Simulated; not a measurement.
**ZrS3: Te on a S site**

The calculation used DFT PBE+D3(BJ), scalar-relativistic, plane waves, PAW. Settings: 420 eV cutoff, 2×2×2 k-mesh, shifted by half a step, Gaussian smearing of 0.01 eV, collinear spin in charge +1, -1 alone.

Host crystal, relaxed:

```
Zr S
1.0
     5.08551    0.00000    0.02186
     0.00000    3.60947    0.00000
    -1.12838    0.00000    8.82803
Zr S
2 6
Direct
  0.28340 0.75000 0.65636
  0.71660 0.25000 0.34364
  0.87898 0.75000 0.16424
  0.12102 0.25000 0.83576
  0.23771 0.25000 0.44418
  0.76229 0.75000 0.55582
  0.52967 0.25000 0.83062
  0.47033 0.75000 0.16938
```

Supercell of 32 atoms, rows in host cell vectors: 1 -2 0; 1 2 0; 0 0 1. Atoms relax at the host's cell from a start displaced at random by 0.05 Å near the defect, so other minima may exist. The cell is small, so energies carry finite-size errors of tenths of an eV. The host's Kohn–Sham gap is 1.03 eV. Atoms are taken from and returned to the elements' standard states. Charged cells are corrected for image charges with the computed static dielectric tensor (mean 11.2) and aligned with the host's potential at far atoms (alignment terms reach 0.46 eV; the program doubts the alignment in some charges, where it is up to 0.46 eV). No band-filling term is added, and the Fermi level counts from the host's valence band top.

Spin-orbit coupling is left out, which matters for the bands and energies of heavy elements. Starting moments were lost in some runs.

Defect: Te on a S site set at (0.879, 0.750, 0.164) of the host cell. Before relaxation its nearest neighbours are 1 S at 2.08 Å.

```tsv
charge	E_f at the valence band top (eV)	over the neutral state (eV)	moment (μB)	largest move (Å)	atoms near the site
+1	0.76	0.01	0.50	0.49	1 S at 2.40 Å, 1 S at 2.94 Å, 1 Zr at 2.98 Å
0	0.75	0.00	0.00	0.41	1 S at 2.43 Å, 1 S at 2.91 Å, 2 Zr at 2.93 Å
-1	1.64	0.88	0.00	0.39	2 S at 2.65 Å, 2 Zr at 2.89 Å
```

Among the charges computed the stable one is 0 at the valence band top, changing to -1 at 0.88 eV. In charge +1 the extra carrier would gain by moving to a band edge of the host, so it isn't bound in the gap. In charge +1, -1 the cell has partly filled bands: a level of the defect may be part filled, the carrier may sit in the host's bands, or levels may cross between the k points, so transitions that involve it are doubtful. Without the alignment that the program doubts, the level (0/-1) would lie at 1.34 eV, outside the gap, so these runs don't decide whether the defect changes charge there. Other sites of the defect weren't tried. Fractional moments come from partly filled bands of the small cell.

Cost: 4 runs of about 42 core-minutes in all, on Oxide Virtual Turin-like Processor (Zen 5) (shared hosts).